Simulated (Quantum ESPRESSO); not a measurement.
A calculation with Quantum ESPRESSO 7.5 of RbCl (ASE script, structure from a POSCAR):

File run.py:

```python
import numpy as np
from ase.calculators.espresso import Espresso, EspressoProfile
from ase.io import read

atoms = read('POSCAR')

input_data = {
    'control': {'calculation': 'scf', 'prefix': 'pwscf', 'outdir': './tmp', 'tprnfor': True, 'tstress': True, 'disk_io': 'nowf'},
    'system': {'ecutwfc': 60.0, 'ecutrho': 440.0, 'nbnd': 14, 'occupations': 'smearing', 'smearing': 'fd', 'degauss': 0.00367493},
    'electrons': {'conv_thr': 4e-10, 'electron_maxstep': 120, 'mixing_beta': 0.5},
}
pseudopotentials = {'Rb': 'Rb_ONCV_PBE-1.0.oncvpsp.upf', 'Cl': 'cl_pbe_v1.4.uspp.F.UPF'}
profile = EspressoProfile(command='pw.x', pseudo_dir='pseudo')
dft = Espresso(profile=profile, input_data=input_data, pseudopotentials=pseudopotentials, kpts=(7, 7, 7), koffset=(0, 0, 0))
atoms.calc = dft

print(f'energy {atoms.get_potential_energy():.8f} eV')
print('forces (eV/A)')
print(np.round(atoms.get_forces(), 6))
print('stress (eV/A^3, Voigt)')
print(np.round(atoms.get_stress(), 8))
print(f'Fermi level {dft.get_fermi_level():.4f} eV')
```

The input POSCAR:

```
RbCl
1.0
    3.9359705100      0.0000000000      0.0000000000
    0.0000000000      3.9359705100      0.0000000000
    0.0000000000      0.0000000000      3.9359705100
Rb Cl
1 1
Direct
    0.0000000000      0.0000000000      0.0000000000
    0.5000000000      0.5000000000      0.5000000000
```

Potentials or basis: SSSP 1.3 efficiency PBE.

Command:

```sh
$ OMP_NUM_THREADS=1 python run.py
```

Measurements of this composition are mostly on another form, of space group No. 225.

Task: Write the same calculation in another form: native input, structure typed inline.

Result: As run:

pw.in

```
&CONTROL
  calculation = 'scf'
  prefix = 'pwscf'
  outdir = './tmp'
  pseudo_dir = './pseudo'
  tprnfor = .true.
  tstress = .true.
  disk_io = 'nowf'
/
&SYSTEM
  ibrav = 0
  nat = 2
  ntyp = 2
  ecutwfc = 60
  ecutrho = 440
  nbnd = 14
  occupations = 'smearing'
  smearing = 'fd'
  degauss = 0.00367493
/
&ELECTRONS
  conv_thr = 4d-10
  electron_maxstep = 120
  mixing_beta = 0.5
/
ATOMIC_SPECIES
Rb    85.4678 Rb_ONCV_PBE-1.0.oncvpsp.upf
Cl    35.4500 cl_pbe_v1.4.uspp.F.UPF
CELL_PARAMETERS angstrom
   3.9359705100    0.0000000000    0.0000000000
   0.0000000000    3.9359705100    0.0000000000
   0.0000000000    0.0000000000    3.9359705100
ATOMIC_POSITIONS crystal
Rb     0.0000000000    0.0000000000    0.0000000000
Cl     0.5000000000    0.5000000000    0.5000000000
K_POINTS automatic
7 7 7 0 0 0
```

Potentials or basis: SSSP 1.3 efficiency PBE.

The run is started by

```sh
$ OMP_NUM_THREADS=1 pw.x -in pw.in > pw.out
```

Both were run:

|  | ASE script, structure from a POSCAR | native input, structure typed inline |
| --- | --- | --- |
| Pressure | 0.9 GPa | 0.9 GPa |
| Band gap on the k mesh | 4.99 eV, indirect (least direct gap 5.06 eV) | 4.99 eV, indirect (least direct gap 5.06 eV) |

Keys that steer only the numerical path or the files written may differ.

Caveat: an odd mesh through Γ misses points on the zone boundary, where band edges often lie.

Two timed runs behind this (PBE single point; inputs of 2 atoms) took 15 s of wall time each, on one thread of Arm Neoverse V2 or Intel Xeon Platinum 8488C (Sapphire Rapids). The hosts were shared with other jobs, which can slow a run.
